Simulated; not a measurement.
**CsCdF$_{3}$: experiment and calculation**

**What was measured.**

From “High pressure structural study of fluoro perovskite CsCdF3 upto 60 GPa: A combined experimental and theoretical study”, 2009, arxiv:0905.3988, for a powder of CsCdF3 at 300 K: lattice constant a 4.4669 ± 0.0007 Å.

How close the calculation comes is told below.

These are results of DFT PBE, scalar-relativistic, plane waves, PAW, not measurements.

Settings: cutoff 420 eV, Γ-centred mesh 6×6×6 on the computed 5-atom cell, Gaussian smearing of 0.02 eV; no spin polarisation.

Relaxed structure, symmetry kept:

Space group Pm-3m (No. 221). a = 4.553 Å, b = 4.553 Å, c = 4.553 Å, α = 90.00°, β = 90.00°, γ = 90.00°
```
atom site symmetry x y z
  Cs    1a m-3m  0.0000  0.0000  0.0000
  Cd    1b m-3m  0.5000  0.5000  0.5000
   F    3c    4/mm.m  0.0000  0.5000  0.5000
```

```
Space group                                                                                                                                 : Pm-3m (No. 221)
Volume per atom                                                                                                                             : 18.88 Å³
Formation energy from the elements' standard states (uncorrected)                                                                           : -2.445 eV/atom
Kohn–Sham band gap                                                                                                                          : 3.28 eV, indirect from R to Γ
Löwdin character of the top 1 eV of the valence band                                                                                        : F 2p 90 %, Cd 4d 7 %
Löwdin character of the lowest 1 eV of the conduction band                                                                                  : Cd 5s 50 %, Cs 6s 26 %, F 2s 12 %, F 2p 7 %
Electron masses at the edge by Cartesian direction of the standard setting (m_e; degenerate bands sorted by energy; no spin-orbit coupling) : x: 0.41; y: 0.41; z: 0.41
Hole masses at the edge by Cartesian direction of the standard setting (m_e; degenerate bands sorted by energy; no spin-orbit coupling)     : x: over 30, 0.51; y: over 30, 0.51; z: over 30, 0.51
Bulk modulus                                                                                                                                : 53 GPa
Its pressure derivative                                                                                                                     : 4.9
Electronic dielectric constant xx, yy, zz of the standard setting (independent particles)                                                   : 2.8, 2.8, 2.8
Bader charges (e)                                                                                                                           : Cs (1 in the cell) 0.90, Cd (1 in the cell) 1.44, F (3 in the cell) -0.78
```

Spin-orbit coupling is left out, which matters for the bands of heavy elements.

Measured lattice constant a of CsCdF3: 4.4669 Å (300 K; powder; the paper above). This calculation gives 4.553 Å (+1.9 %). The calculation is for 0 K without zero-point motion.

Symmetry holds off the tilts and polar distortions that many cubic perovskites undergo.

Timing: 14 of the runs behind this took 2.7 to 56 s of wall time each (median 4 s), on one thread of Intel Xeon Platinum 8488C (Sapphire Rapids), where recorded. Among them: PBE single point (8 runs), 2.7 to 56 s each; PBE cell relaxation, 22 s. Launch command of the longest: `dft run input.yaml --threads 1 --pin off --max-ram 2560MiB --backend cpu --events-out ev --progress --plain --runs-dir out`. This isn't a like-for-like benchmark. Some hosts were shared, so the times are rough. The program was a development build.
